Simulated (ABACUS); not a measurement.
CoO:

```xyz
2
Lattice="-2.1315 0.0000 2.1315 0.0000 2.1315 2.1315 -2.1315 2.1315 0.0000" Properties=species:S:1:pos:R:3 pbc="T T T"
Co    0.0000    0.0000    0.0000
O    -2.1315    2.1315    2.1315
```

```yaml
Program: ABACUS 3.10.1
Task: relaxation of cell and atoms
Functional: HLE16
Potentials_or_basis: PseudoDojo NC SR 0.4.1 PBE standard
Cutoff: 1320 eV
Density_cutoff: 5279 eV
Basis: plane waves
k_mesh: 9 × 9 × 9
Occupations: fermi-dirac, width 0.05 eV
Spin: collinear spin, ferromagnetic start
Starting_moments: "[2.0, 0.0] μB"
```

At the start: pressure -30.2 GPa; volume 9.68 Å³/atom.

Task: Where does the relaxation end?

Result: Over 5 steps the energy falls by 199.9 meV/atom and the volume is 7.94 Å³/atom (-18.0 %); space group Fm-3m (No. 225, to 0.05 Å); moment 3.00 μB per cell.

The path:
```
step  energy change (eV)  largest force (eV/Å)  pressure (GPa)  volume (Å³)
   1              0.0000                0.0000          -30.21        19.37
   2             -0.2988                0.0000           26.30        14.53
   3             -0.3997                0.0000           -0.22        15.89
   4             -0.3998                0.0000           -0.06        15.87
   5             -0.3998                0.0000           -0.04        15.87
```

Final structure:
```cif
data_structure
_symmetry_space_group_name_H-M 'P 1'
_symmetry_Int_Tables_number 1
_cell_length_a 2.8209
_cell_length_b 2.8209
_cell_length_c 2.8209
_cell_angle_alpha 60.000
_cell_angle_beta 60.000
_cell_angle_gamma 60.000
_cell_volume 15.87
loop_
_atom_site_label
_atom_site_type_symbol
_atom_site_fract_x
_atom_site_fract_y
_atom_site_fract_z
_atom_site_occupancy
Co1 Co 0.00000 0.00000 0.00000 1
O1 O 0.50000 0.50000 0.50000 1
```

Caveat: the volume moved by over 15 %; the potentials were made for a functional far from this one; the potentials were made for another functional, which shifts forces and pressure; the volume moved by -18 % from the deposited cell, more than functionals usually miss; a cell with one magnetic atom can't hold antiferromagnetic order, which such compounds often take.

Cost: the HLE16 cell relaxation behind this (2 atoms in its input) took 77 s of wall time on 4 MPI ranks of Intel Xeon Platinum 8259CL (Skylake/Cascade Lake). Launch command: `OMP_NUM_THREADS=1 mpirun -np 4 abacus > log`. The host was shared, so the time is rough.
